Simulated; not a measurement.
NiPt:

```
Pt Ni
1.0
     2.70994    0.00000    0.00000
     0.00000    2.70994    0.00000
     0.00000    0.00000    3.57832
Pt Ni
1 1
Direct
  0.00000 0.00000 0.00000
  0.50000 0.50000 0.50000
```

The cell comes from a database or a generator and needn't be the stable form of this composition.

* Program: an electronic-structure code
* Task: relaxation of cell and atoms
* Functional: PBEsol
* Potentials or basis: built-in PAW
* Cutoff: 420 eV (not typed: the program's choice for these potentials)
* k mesh: 10 × 10 × 8
* Occupations: fermi-dirac, width 0.05 eV
* Spin: collinear spin, ferromagnetic start
* Starting moments: [0.0, 1.0] μB

At the start: volume 13.14 Å³/atom.

Task: Where does the relaxation end?

Result: It ends after 6 steps and the volume is 12.85 Å³/atom (-2.2 %); space group P4/mmm (No. 123, to 0.05 Å); moment 1.07 μB per cell.

The path:
| step | energy change (eV) | largest force (eV/Å) | volume (Å³) |
| --- | --- | --- | --- |
| 1 | 0.0000 | 0.0000 | 26.28 |
| 2 | -0.0091 | 0.0000 | 25.50 |
| 3 | -0.0103 | 0.0000 | 25.70 |
| 4 | -0.0103 | 0.0000 | 25.69 |
| 5 | -0.0103 | 0.0000 | 25.69 |
| 6 | -0.0101 | 0.0000 | 25.69 |

Final structure:
```
Pt Ni
1.0
     2.68872    0.00000    0.00000
     0.00000    2.68872    0.00000
     0.00000    0.00000    3.55388
Pt Ni
1 1
Direct
  0.00000 0.00000 0.00000
  0.50000 0.50000 0.50000
```

Caveat: the plane-wave basis is chosen anew once the cell has moved, so the energies of steps on either side of that aren't comparable; the PAW data sets come from PBE, with cores solved anew for the run's functional, which leaves a small shift of forces and pressure.

Time and hardware: the PBEsol cell relaxation behind this (2 atoms in its input) needed 70 s on 2 threads of Intel Xeon at 2.5 GHz (Skylake/Cascade Lake), with a peak memory of 0.44 GiB. The command was `dft run input.yaml --threads 2 --pin off --max-ram 5632MiB --backend cpu --events-out ev --progress --plain --runs-dir out`. The host was shared with other jobs. The program was a development build.
